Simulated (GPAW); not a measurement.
Here is a GPAW 26.7.0 calculation.

run.py

```python
from ase.calculators.mixing import SumCalculator
from ase.filters import FrechetCellFilter
from ase.io import read, write
from ase.optimize import BFGS
from dftd3.ase import DFTD3
from gpaw import GPAW, PW

atoms = read('MoP.cif')

calc = GPAW(mode=PW(600),
            xc='PBE',
            kpts={'size': (7, 7, 6), 'gamma': True},
            occupations={'name': 'fermi-dirac', 'width': 0.05},
            nbands=20,
            convergence={'density': 1e-05, 'energy': 1e-05},
            maxiter=150,
            txt='gpaw.txt')
atoms.calc = SumCalculator([calc, DFTD3(method='pbe', damping='d3zero')])
opt = BFGS(FrechetCellFilter(atoms), trajectory='relax.traj', logfile='-')
done = opt.run(fmax=0.01, steps=100)
calc.write('gs.gpw')
write('result.traj', atoms)
print('Converged:', done)
print('Cell:', atoms.cell.cellpar().round(4))
print('Volume:', round(atoms.get_volume(), 4))
print(atoms.get_scaled_positions().round(5))
```

File MoP.cif:

```cif
data_MoP
_cell_length_a 3.22300000
_cell_length_b 3.22300000
_cell_length_c 3.19100000
_cell_angle_alpha 90.00000000
_cell_angle_beta 90.00000000
_cell_angle_gamma 120.00000000
_space_group_name_H-M_alt 'P-6m2'
_space_group_name_Hall 'P -6 2'
_space_group_IT_number 187
loop_
_space_group_symop_operation_xyz
'x,y,z'
'-x+y,-x,-z'
'-y,x-y,z'
'x,y,-z'
'-x+y,-x,z'
'-y,x-y,-z'
'-y,-x,-z'
'x,x-y,z'
'-x+y,y,-z'
'-y,-x,z'
'x,x-y,-z'
'-x+y,y,z'
loop_
_atom_site_label
_atom_site_type_symbol
_atom_site_symmetry_multiplicity
_atom_site_Wyckoff_symbol
_atom_site_fract_x
_atom_site_fract_y
_atom_site_fract_z
_atom_site_occupancy
Mo1 Mo 1 a 0.0000000000 0.0000000000 0.0000000000 1
P1 P 1 d 0.3333333333 0.6666666667 0.5000000000 1
```

Potentials or basis: GPAW PAW data sets (gpaw-data 1.2.1), pw.

Command:

```bash
$ OMP_NUM_THREADS=1 python run.py
```

Task: What does it give for the band gap on the k mesh?

Result: None (metal or under the smearing width).

Task: Predict the dispersion energy per atom.

Result: -0.393 eV.

Final structure:
```xyz
2
Lattice="3.2223 0.0000 0.0000 -1.6112 2.7906 0.0000 0.0000 0.0000 3.1702" Properties=species:S:1:pos:R:3 pbc="T T T"
Mo    0.0000    0.0000    0.0000
P     0.0000    1.8604    1.5851
```

Caveat: the real-space grid changes only in steps as the cell moves.

Run time: a run of the PBE+D3 cell relaxation behind this (2 atoms in its input) needed 30 s of wall time on one thread of Intel Xeon Platinum 8488C (Sapphire Rapids). The host was shared with other jobs.
